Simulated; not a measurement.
# ZnPt₃: course of a relaxation

Level of theory: DFT PBEsol, scalar-relativistic, plane waves, PAW. Settings: 420 eV cutoff, 14×14×14 k-mesh, Gaussian smearing of 0.10 eV, no spin polarisation.

What was changed: uniaxial strain along a, with b, c and atoms relaxed: +1.0 %.

Spin–orbit coupling is left out, which can shift energies with elements as heavy as these.

Command:

```bash
dft run input.yaml --threads 1 --pin off --max-ram 2560MiB --backend cpu --events-out ev --progress --plain --runs-dir out
```

Input:

```yaml
crystal:
  lattice:
    - [3.9134319748, 0.0, 0.0]
    - [0.0, 3.8649984108, 0.0]
    - [0.0, 0.0, 3.8649984108]
  atoms:
    - { symbol: Zn, position: [0.0, 0.0, 0.0] }
    - { symbol: Pt, position: [0.0, 0.5, 0.5] }
    - { symbol: Pt, position: [0.5, 0.0, 0.5] }
    - { symbol: Pt, position: [0.5, 0.5, 0.0] }
basis:
  ecutwfc: 420
kpoints:
  mp_grid: { grid: [14, 14, 14] }
hamiltonian:
  xc: pbesol
scf:
  occupations: { method: gaussian, width: 0.1 }
output:
  forces: true
  stress: true
  eigenvalues: true
  write_density: true
  write_potential: true
  elf: true
  volumetric_format: npy
relax:
  adjacent_minimum: "off"
  f_tol: 0.008
  max_steps: 40
  cell: { stress_tol: 0.015, fix: [a, angles] }
```

F is the free energy. Steps run on the plane waves of an earlier cell, but the last one, and at times one on the way, on a freshly chosen basis, so a repeated geometry can differ a little in energy. The held parts of the cell keep their stress, so P needn't end at zero.

Steps:

```
step F − F(1) (eV) largest force component (eV/Å) V (Å³/atom) P (GPa)
   1         0.0000                           0.000       14.615    -1.17
   2        -0.0002                           0.000       14.534     0.19
   3        -0.0005                           0.000       14.574    -0.49
   4        -0.0004                           0.000       14.574    -0.49
```

Relaxed structure:

```cif
data_structure
_symmetry_space_group_name_H-M 'P 1'
_symmetry_Int_Tables_number 1
_cell_length_a 3.9134
_cell_length_b 3.8596
_cell_length_c 3.8596
_cell_angle_alpha 90.000
_cell_angle_beta 90.000
_cell_angle_gamma 90.000
_cell_volume 58.30
loop_
_atom_site_label
_atom_site_type_symbol
_atom_site_fract_x
_atom_site_fract_y
_atom_site_fract_z
_atom_site_occupancy
Zn1 Zn 0.00000 0.00000 0.00000 1
Pt1 Pt 0.00000 0.50000 0.50000 1
Pt2 Pt 0.50000 0.00000 0.50000 1
Pt3 Pt 0.50000 0.50000 0.00000 1
```

It takes space group P4/mmm (No. 123, tetragonal). Conventional cell: a = 3.860 Å, b = 3.860 Å, c = 3.913 Å, α = 90.00°, β = 90.00°, γ = 90.00°. Zn (site symmetry 4/mmm) has 12 Pt at 2.73 to 2.75 Å as nearest neighbours. Pt (site symmetry 4/mmm) is surrounded by 4 Zn at 2.73 Å and 8 Pt at 2.75 Å. Around Pt (site symmetry mmm) lie 8 Pt at 2.73 to 2.75 Å and 4 Zn at 2.75 Å.

The run converged. The run took 2.3 min on 1 thread of Arm Neoverse V2, with other jobs on the host, peak memory 0.71 GiB.